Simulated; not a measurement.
# Ta2O5: relaxation of cell and atoms with PBEsol+D3(BJ)

Ta2O5:

```
CELL_PARAMETERS angstrom
3.84141 0.00000 0.00000
0.00000 3.86272 0.00000
-1.81894 0.00000 6.52896
ATOMIC_POSITIONS crystal
Ta 0.35047 0.00000 0.20869
Ta 0.64953 0.00000 0.79131
O 0.50000 0.00000 0.50000
O 0.81024 0.00000 0.12938
O 0.18976 0.00000 0.87062
O 0.33788 0.50000 0.20167
O 0.66212 0.50000 0.79833
```

The cell comes from a database or a generator and needn't be the stable form of this composition.

```
Program             : unnamed code
Task                : relaxation of cell and atoms
Functional          : PBEsol
Dispersion          : D3(BJ)
Potentials or basis : built-in PAW
Cutoff              : 420 eV (not typed: the program's choice for these potentials)
k mesh              : 7 × 7 × 4
Occupations         : fermi-dirac, width 0.05 eV
Spin                : no spin polarisation
```

```yaml
Relaxed_volume: 13.66 Å³/atom
Relaxed_cell: a = 3.827 Å, b = 3.851 Å, c = 6.759 Å, α = 90.00°, β = 106.37°, γ = 90.00°
Space_group_after_relaxing_to_0.05_Å: Cmmm (No. 65)
Energy_gained_by_relaxing: 2.0 meV/atom
Ionic_steps: 9
Pressure_after_relaxing: 0.0 GPa
Band_gap_on_the_k_mesh: 2.23 eV, indirect (least direct gap 2.78 eV)
```

Step by step:
| step | energy change (eV) | largest force (eV/Å) | volume (Å³) |
| --- | --- | --- | --- |
| 1 | 0.0000 | 0.1005 | 96.88 |
| 2 | -0.0188 | 0.0199 | 95.41 |
| 3 | -0.0184 | 0.0204 | 95.61 |
| 4 | -0.0186 | 0.0083 | 95.62 |
| 5 | -0.0186 | 0.0024 | 95.63 |
| 6 | -0.0140 | 0.0025 | 95.63 |
| 7 | -0.0143 | 0.0132 | 95.56 |
| 8 | -0.0142 | 0.0017 | 95.59 |
| 9 | -0.0140 | 0.0017 | 95.59 |

Final structure:
```cif
data_structure
_symmetry_space_group_name_H-M 'P 1'
_symmetry_Int_Tables_number 1
_cell_length_a 3.8272
_cell_length_b 3.8514
_cell_length_c 6.7593
_cell_angle_alpha 90.000
_cell_angle_beta 106.366
_cell_angle_gamma 90.000
_cell_volume 95.59
loop_
_atom_site_label
_atom_site_type_symbol
_atom_site_fract_x
_atom_site_fract_y
_atom_site_fract_z
_atom_site_occupancy
Ta1 Ta 0.35365 0.00000 0.20785 1
Ta2 Ta 0.64635 0.00000 0.79215 1
O1 O 0.50000 0.00000 0.50000 1
O2 O 0.81457 0.00000 0.12982 1
O3 O 0.18543 0.00000 0.87018 1
O4 O 0.34928 0.50000 0.20070 1
O5 O 0.65072 0.50000 0.79930 1
```

Levels at points of the mesh, in eV from the valence-band top:
```tsv
k point	band 26	band 27	band 28	band 29	band 30	band 31
(0.00, 0.00, 0.00)	-0.76	-0.54	-0.51	2.27	2.70	2.89
(0.00, 0.00, -0.50)	-0.83	-0.72	-0.68	2.23	2.75	2.83
```

It took 30 s on 4 threads of Arm Neoverse V1 (shared host), peak memory 0.51 GiB.

Caveat: odd divisions of the mesh miss points on the zone boundary, where band edges often lie, so the gap on the mesh can be too wide; the plane-wave basis is chosen anew once the cell has moved, so the energies of steps on either side of that aren't comparable; the pressure holds a Pulay correction of +0.7 GPa for the finite cutoff; spin-orbit coupling is left out, which moves the levels of the heavy elements; the PAW data sets come from PBE, with cores solved anew for the run's functional, which leaves a small shift of forces and pressure. A hybrid or GW would open this gap; PBEsol tends to underestimate it.
